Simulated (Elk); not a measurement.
# Band table of Sb2Au, speed of light × 1.15

```
CELL_PARAMETERS angstrom
0.00000 3.32800 3.32800
3.32800 0.00000 3.32800
3.32800 3.32800 0.00000
ATOMIC_POSITIONS crystal
Sb 0.25000 0.25000 0.25000
Sb 0.75000 0.75000 0.75000
Au 0.00000 0.00000 0.00000
```

The cell is entry 9009002 of the Crystallography Open Database, unrelaxed.

All numbers are LDA results (with spin–orbit coupling) from Elk 11.2.3 (with local patches), with a Γ-centred 8×8×8 k mesh, Fermi–Dirac smearing of 0.054 eV, R·Kmax = 7.5, lmax = 8, sphere radii Sb 2.49, Au 2.68 bohr, no spin polarisation. Methods: all-electron APW+lo with Dirac cores.

This run: speed of light scaled by 1.15.

The speed of light is scaled for the sake of the experiment; factors under 1 make relativity stronger than in nature.

Elk adds spin–orbit coupling in a second variation, which leaves splittings of heavy p states low (gaps of thallium halides came out 0.2 eV above those of Dirac's equation). Elk's basis wasn't converged run by run.

Path points, in fractions of the reciprocal vectors: Γ (0.000, 0.000, 0.000), X (0.500, 0.000, 0.500), U (0.625, 0.250, 0.625), K (0.375, 0.375, 0.750), L (0.500, 0.500, 0.500), W (0.500, 0.250, 0.750). The distance column jumps between branches of the path. Levels in eV from the Fermi level; bands 41 to 76, counted from the lowest band of the run. The gap is zero.

```
# k(1/Å) point b41 b42 b43 b44 b45 b46 b47 b48 b49 b50 b51 b52 b53 b54 b55 b56 b57 b58 b59 b60 b61 b62 b63 b64 b65 b66 b67 b68 b69 b70 b71 b72 b73 b74 b75 b76
0.000 Γ -12.89 -12.89 -7.20 -7.20 -7.20 -7.20 -6.72 -6.72 -6.62 -6.62 -5.57 -5.57 -5.57 -5.57 -0.48 -0.48 -0.40 -0.40 -0.40 -0.40 -0.08 -0.08 0.82 0.82 0.82 0.82 2.30 2.30 2.35 2.35 2.67 2.67 2.67 2.67 5.89 5.89
0.135 - -12.83 -12.83 -7.57 -7.57 -7.19 -7.19 -6.87 -6.87 -6.12 -6.12 -5.60 -5.60 -5.51 -5.51 -1.04 -1.04 -0.92 -0.92 -0.31 -0.31 -0.30 -0.30 0.71 0.71 1.13 1.13 2.10 2.10 2.75 2.75 2.99 2.99 3.21 3.21 6.17 6.17
0.270 - -12.62 -12.62 -8.15 -8.15 -7.14 -7.14 -6.82 -6.82 -5.80 -5.80 -5.67 -5.67 -5.17 -5.17 -1.97 -1.97 -1.73 -1.73 -1.51 -1.51 0.04 0.04 1.12 1.12 1.59 1.59 1.65 1.65 3.60 3.60 3.85 3.85 4.13 4.13 6.61 6.61
0.405 - -12.30 -12.30 -8.67 -8.67 -7.05 -7.05 -6.71 -6.71 -5.80 -5.80 -5.71 -5.71 -4.67 -4.67 -3.11 -3.11 -2.55 -2.55 -2.55 -2.55 0.66 0.66 1.21 1.21 1.59 1.59 2.07 2.07 4.67 4.67 4.95 4.95 5.00 5.00 6.64 6.64
0.539 - -11.85 -11.85 -9.09 -9.09 -6.96 -6.96 -6.56 -6.56 -6.03 -6.03 -5.65 -5.65 -4.28 -4.28 -4.21 -4.21 -3.33 -3.33 -3.29 -3.29 0.88 0.88 1.52 1.52 2.11 2.11 2.61 2.61 5.44 5.44 6.08 6.08 6.29 6.29 6.69 6.69
0.674 - -11.33 -11.33 -9.39 -9.39 -6.98 -6.98 -6.37 -6.37 -6.37 -6.37 -5.58 -5.58 -4.90 -4.90 -4.10 -4.10 -3.96 -3.96 -3.86 -3.86 0.67 0.67 2.53 2.53 2.65 2.65 3.18 3.18 6.08 6.08 6.73 6.73 7.31 7.31 7.61 7.61
0.809 - -10.84 -10.84 -9.58 -9.58 -7.40 -7.40 -6.47 -6.47 -6.20 -6.20 -5.47 -5.47 -5.14 -5.14 -4.51 -4.51 -4.44 -4.44 -3.83 -3.83 0.55 0.55 3.10 3.10 3.45 3.45 3.67 3.67 6.76 6.76 6.77 6.77 8.00 8.00 8.51 8.51
0.944 X -10.60 -10.60 -9.64 -9.64 -7.67 -7.67 -6.45 -6.45 -6.13 -6.13 -5.39 -5.39 -5.16 -5.16 -4.74 -4.74 -4.64 -4.64 -3.79 -3.79 0.51 0.51 3.29 3.29 3.86 3.86 3.87 3.87 6.78 6.78 7.27 7.27 8.04 8.04 8.14 8.14
1.055 - -10.58 -10.58 -9.68 -9.68 -7.63 -7.63 -6.45 -6.45 -6.16 -6.16 -5.43 -5.43 -5.34 -5.34 -4.78 -4.78 -4.56 -4.56 -3.50 -3.50 0.66 0.66 3.00 3.00 3.51 3.51 3.92 3.92 6.99 6.99 7.16 7.16 7.66 7.66 8.10 8.10
1.166 - -10.50 -10.50 -9.83 -9.83 -7.50 -7.50 -6.48 -6.48 -6.21 -6.21 -5.67 -5.67 -5.46 -5.46 -4.84 -4.84 -4.30 -4.30 -2.99 -2.99 1.11 1.11 2.33 2.33 2.85 2.85 3.88 3.88 6.08 6.08 7.40 7.40 8.03 8.03 8.52 8.52
1.278 U -10.37 -10.37 -10.09 -10.09 -7.27 -7.27 -6.59 -6.59 -6.23 -6.23 -5.85 -5.85 -5.48 -5.48 -4.90 -4.90 -3.94 -3.94 -2.53 -2.53 1.50 1.50 1.84 1.84 2.16 2.16 3.75 3.75 5.30 5.30 6.70 6.70 8.33 8.33 9.15 9.15
1.856 K -10.37 -10.37 -10.09 -10.09 -7.27 -7.27 -6.59 -6.59 -6.23 -6.23 -5.85 -5.85 -5.48 -5.48 -4.90 -4.90 -3.94 -3.94 -2.53 -2.53 1.50 1.50 1.84 1.84 2.16 2.16 3.75 3.75 5.30 5.30 6.70 6.70 8.33 8.33 9.15 9.15
1.981 - -10.52 -10.52 -10.15 -10.15 -6.99 -6.99 -6.63 -6.63 -6.25 -6.25 -5.89 -5.89 -5.45 -5.45 -4.95 -4.95 -3.44 -3.44 -2.10 -2.10 0.57 0.57 1.47 1.47 2.70 2.70 3.49 3.49 4.81 4.81 5.87 5.87 7.77 7.77 9.66 9.66
2.106 - -11.03 -11.03 -9.87 -9.87 -6.96 -6.96 -6.36 -6.36 -6.28 -6.28 -5.74 -5.74 -5.37 -5.37 -4.93 -4.93 -2.86 -2.86 -1.72 -1.72 -0.34 -0.34 0.89 0.89 2.94 2.94 3.13 3.13 5.05 5.05 5.34 5.34 7.32 7.32 8.83 8.83
2.231 - -11.54 -11.54 -9.52 -9.52 -7.00 -7.00 -6.45 -6.45 -6.07 -6.07 -5.53 -5.53 -5.03 -5.03 -4.80 -4.80 -2.22 -2.22 -1.33 -1.33 -1.10 -1.10 0.44 0.44 2.59 2.59 2.77 2.77 4.35 4.35 6.25 6.25 7.29 7.29 7.53 7.53
2.356 - -12.00 -12.00 -9.11 -9.11 -7.05 -7.05 -6.58 -6.58 -5.95 -5.95 -5.54 -5.54 -4.71 -4.71 -4.21 -4.21 -1.71 -1.71 -1.46 -1.46 -0.89 -0.89 0.10 0.10 2.14 2.14 2.48 2.48 3.72 3.72 6.08 6.08 6.16 6.16 8.24 8.24
2.482 - -12.38 -12.38 -8.63 -8.63 -7.10 -7.10 -6.71 -6.71 -5.88 -5.88 -5.57 -5.57 -4.87 -4.87 -3.20 -3.20 -1.76 -1.76 -0.81 -0.81 -0.43 -0.43 -0.14 -0.14 1.71 1.71 2.29 2.29 3.21 3.21 4.77 4.77 5.60 5.60 7.39 7.39
2.607 - -12.66 -12.66 -8.09 -8.09 -7.15 -7.15 -6.81 -6.81 -5.88 -5.88 -5.59 -5.59 -5.26 -5.26 -2.09 -2.09 -1.42 -1.42 -0.31 -0.31 -0.21 -0.21 0.06 0.06 1.32 1.32 2.22 2.22 2.82 2.82 3.65 3.65 4.51 4.51 6.67 6.67
2.732 - -12.84 -12.84 -7.53 -7.53 -7.19 -7.19 -6.86 -6.86 -6.17 -6.17 -5.58 -5.58 -5.53 -5.53 -1.04 -1.04 -0.84 -0.84 -0.39 -0.39 0.07 0.07 0.54 0.54 0.97 0.97 2.25 2.25 2.57 2.57 2.89 2.89 3.27 3.27 6.17 6.17
2.857 Γ -12.89 -12.89 -7.20 -7.20 -7.20 -7.20 -6.72 -6.72 -6.62 -6.62 -5.57 -5.57 -5.57 -5.57 -0.48 -0.48 -0.40 -0.40 -0.40 -0.40 -0.08 -0.08 0.82 0.82 0.82 0.82 2.30 2.30 2.35 2.35 2.67 2.67 2.67 2.67 5.89 5.89
2.993 - -12.83 -12.83 -7.58 -7.58 -7.19 -7.19 -6.86 -6.86 -6.13 -6.13 -5.58 -5.58 -5.53 -5.53 -1.17 -1.17 -0.73 -0.73 -0.56 -0.56 0.16 0.16 0.64 0.64 0.78 0.78 2.30 2.30 2.60 2.60 2.85 2.85 3.43 3.43 6.24 6.24
3.130 - -12.62 -12.62 -8.20 -8.20 -7.15 -7.15 -6.79 -6.79 -5.88 -5.88 -5.56 -5.56 -5.20 -5.20 -2.24 -2.24 -1.22 -1.22 -0.95 -0.95 0.09 0.09 0.42 0.42 0.63 0.63 2.45 2.45 3.06 3.06 3.36 3.36 5.06 5.06 7.13 7.13
3.266 - -12.29 -12.29 -8.81 -8.81 -7.09 -7.09 -6.67 -6.67 -5.92 -5.92 -5.53 -5.53 -4.90 -4.90 -2.93 -2.93 -1.75 -1.75 -1.39 -1.39 -0.31 -0.31 0.30 0.30 0.41 0.41 2.82 2.82 3.78 3.78 4.11 4.11 6.84 6.84 8.27 8.27
3.402 - -11.85 -11.85 -9.40 -9.40 -7.05 -7.05 -6.54 -6.54 -6.01 -6.01 -5.46 -5.46 -5.08 -5.08 -2.87 -2.87 -2.21 -2.21 -1.80 -1.80 -0.78 -0.78 0.21 0.21 0.22 0.22 3.45 3.45 4.65 4.65 5.00 5.00 7.86 7.86 9.39 9.39
3.538 - -11.35 -11.35 -9.96 -9.96 -7.02 -7.02 -6.48 -6.48 -6.12 -6.12 -5.40 -5.40 -5.34 -5.34 -2.57 -2.57 -2.43 -2.43 -2.09 -2.09 -1.23 -1.23 0.09 0.09 0.14 0.14 4.32 4.32 5.50 5.50 5.90 5.90 7.02 7.02 9.30 9.30
3.675 L -11.00 -11.00 -10.33 -10.33 -7.01 -7.01 -6.48 -6.48 -6.16 -6.16 -5.42 -5.42 -5.37 -5.37 -2.67 -2.67 -2.20 -2.20 -2.18 -2.18 -1.50 -1.50 0.05 0.05 0.12 0.12 5.08 5.08 5.82 5.82 6.26 6.26 6.40 6.40 8.74 8.74
3.786 - -10.96 -10.96 -10.32 -10.32 -7.00 -7.00 -6.47 -6.47 -6.17 -6.17 -5.46 -5.46 -5.38 -5.38 -3.26 -3.26 -2.55 -2.55 -1.56 -1.56 -1.43 -1.43 0.26 0.26 0.39 0.39 4.61 4.61 5.81 5.81 6.27 6.27 6.71 6.71 8.92 8.92
3.897 - -10.84 -10.84 -10.29 -10.29 -6.98 -6.98 -6.46 -6.46 -6.20 -6.20 -5.58 -5.58 -5.40 -5.40 -4.04 -4.04 -2.95 -2.95 -1.49 -1.49 -0.96 -0.96 0.90 0.90 1.03 1.03 3.92 3.92 5.33 5.33 6.53 6.53 7.28 7.28 9.32 9.32
4.008 - -10.66 -10.66 -10.25 -10.25 -6.94 -6.94 -6.50 -6.50 -6.21 -6.21 -5.80 -5.80 -5.41 -5.41 -4.62 -4.62 -3.41 -3.41 -1.27 -1.27 -0.79 -0.79 1.74 1.74 1.88 1.88 3.34 3.34 4.74 4.74 7.00 7.00 7.74 7.74 9.15 9.15
4.120 - -10.44 -10.44 -10.22 -10.22 -6.90 -6.90 -6.69 -6.69 -6.18 -6.18 -6.04 -6.04 -5.42 -5.42 -4.95 -4.95 -3.81 -3.81 -1.01 -1.01 -0.73 -0.73 2.39 2.39 2.66 2.66 3.20 3.20 4.21 4.21 7.60 7.60 8.04 8.04 8.54 8.54
4.231 - -10.26 -10.26 -10.19 -10.19 -6.96 -6.96 -6.86 -6.86 -6.20 -6.20 -6.08 -6.08 -5.41 -5.41 -5.12 -5.12 -4.07 -4.07 -0.79 -0.79 -0.70 -0.70 2.42 2.42 3.00 3.00 3.78 3.78 4.01 4.01 7.73 7.73 8.01 8.01 8.69 8.69
4.342 W -10.18 -10.18 -10.17 -10.17 -7.08 -7.08 -6.84 -6.84 -6.23 -6.23 -6.05 -6.05 -5.41 -5.41 -5.18 -5.18 -4.16 -4.16 -0.71 -0.71 -0.69 -0.69 2.35 2.35 3.19 3.19 3.67 3.67 4.34 4.34 7.59 7.59 7.83 7.83 9.50 9.50
4.460 - -10.35 -10.35 -9.99 -9.99 -7.27 -7.27 -6.65 -6.65 -6.25 -6.25 -5.97 -5.97 -5.39 -5.39 -5.16 -5.16 -4.20 -4.20 -1.78 -1.78 0.49 0.49 1.84 1.84 3.21 3.21 4.23 4.23 4.42 4.42 7.41 7.41 8.03 8.03 9.47 9.47
4.578 - -10.49 -10.49 -9.81 -9.81 -7.49 -7.49 -6.48 -6.48 -6.23 -6.23 -5.74 -5.74 -5.35 -5.35 -5.06 -5.06 -4.32 -4.32 -2.71 -2.71 1.15 1.15 1.74 1.74 3.33 3.33 4.16 4.16 5.56 5.56 7.20 7.20 8.21 8.21 9.24 9.24
4.696 - -10.57 -10.57 -9.68 -9.68 -7.63 -7.63 -6.45 -6.45 -6.16 -6.16 -5.46 -5.46 -5.29 -5.29 -4.87 -4.87 -4.52 -4.52 -3.44 -3.44 0.68 0.68 2.86 2.86 3.55 3.55 4.00 4.00 6.82 6.82 7.03 7.03 7.83 7.83 8.34 8.34
4.814 X -10.60 -10.60 -9.64 -9.64 -7.67 -7.67 -6.45 -6.45 -6.13 -6.13 -5.39 -5.39 -5.16 -5.16 -4.74 -4.74 -4.64 -4.64 -3.79 -3.79 0.51 0.51 3.29 3.29 3.86 3.86 3.87 3.87 6.78 6.78 7.27 7.27 8.04 8.04 8.14 8.14
```

Cost: the Elk run behind this (3 atoms in its input) needed 5.1 min (wall time) on one thread of Intel Xeon 6975P-C (Granite Rapids). The command was `OMP_NUM_THREADS=1 elk`. The host was shared with other jobs.
